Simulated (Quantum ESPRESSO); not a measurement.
## Ge2Mo under changes of volume

One of the cells (15.041 Å³/atom); the others are scaled copies at fixed shape and fractional positions:

```
CELL_PARAMETERS angstrom
-1.66010 1.66010 4.09319
1.66010 -1.66010 4.09319
1.66010 1.66010 -4.09319
ATOMIC_POSITIONS crystal
Mo 0.00000 0.00000 0.00000
Ge 0.33833 0.33833 0.00000
Ge 0.66167 0.66167 0.00000
```

The cell comes from a database or a generator and needn't be the stable form of this composition.

| Property | Result |
| --- | --- |
| Program | Quantum ESPRESSO 7.5 |
| Functional | LDA |
| Potentials or basis | GBRV 1.5 LDA |
| Cutoff | 612 eV |
| Density cutoff | 4898 eV |
| k mesh | 11 × 11 × 11 |
| Occupations | fermi-dirac, width 0.05 eV |
| Spin | no spin polarisation |

| volume (Å³/atom) | energy over the lowest point (meV/atom) | pressure (GPa) |
| --- | --- | --- |
| 14.138 | ? | ? |
| 14.439 | 0.00 | 1.2 |
| 14.740 | 0.90 | -2.7 |
| 15.041 | 8.74 | -6.2 |
| 15.341 | 22.71 | -9.2 |
| 15.642 | 42.13 | -12.0 |
| 15.943 | 66.39 | -14.4 |

Question: What does the run at 14.138 Å³/atom give?

Answer: Energy over the lowest point 6.87 meV/atom; pressure 5.6 GPa.

Worked out: A Birch-Murnaghan fit of order 3 (a polynomial in V^(-2/3)) to the other rows has its minimum at 14.55 Å³/atom with B0 = V·E''(V) = 193 GPa and B' = 4.9 at fixed shape and positions, which overstates the stiffness. It gives 6.97 meV/atom at 14.138 Å³/atom, against the run's 6.87, and -dE/dV = 6.0 GPa, against 5.6.

Energies are extrapolated to zero smearing.

Run times: 7 timed runs behind this (LDA single point; inputs of 3 atoms) took 78 to 95 s of wall time each (median 85 s), on 2 MPI ranks of AMD EPYC 7R43 (Zen 3). Launch command: `OMP_NUM_THREADS=1 mpirun -n 2 pw.x -nk 2 -in pw.in > pw.out`. The hosts were shared, so the times are rough.
